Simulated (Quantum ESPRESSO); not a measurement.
# AlAs in Quantum ESPRESSO: the effect of functional

The system is AlAs.

```
CELL_PARAMETERS angstrom
0.00000 2.83040 2.83040
2.83040 0.00000 2.83040
2.83040 2.83040 0.00000
ATOMIC_POSITIONS crystal
As 0.75000 0.75000 0.75000
Al 0.00000 0.00000 0.00000
```

Alike in all runs:

| Item | Value |
| --- | --- |
| Program | Quantum ESPRESSO 7.5 |
| Task | phonon dispersion |
| Cutoff | 612 eV |
| Density cutoff | 4898 eV |
| k mesh | 4 × 4 × 4, shifted |
| Occupations | fermi-dirac, width 0.05 eV |
| Spin | no spin polarisation |

Each run relaxes the cell or the atoms first.

Q: One run gave: relaxed volume 22.90 Å³/atom; dielectric constant 10.04 mean; highest phonon frequency 389 cm⁻¹. Which functional did it use?
A. PBE
B. LDA
C. PBEsol

A: C.

```tsv
functional	potentials or basis	relaxed volume (Å³/atom)	dielectric constant (mean)	highest phonon frequency (cm⁻¹)
LDA	GBRV 1.5 LDA	22.38	9.99	394
PBE	GBRV 1.5 PBE	23.57	10.01	381
PBEsol	GBRV 1.5 PBEsol	22.90	10.04	389
```

Time and hardware: 3 timed runs behind this took 14 to 15 min of wall time each, on one thread of Intel Xeon 6975P-C (Granite Rapids). The hosts were shared, so the times are rough.
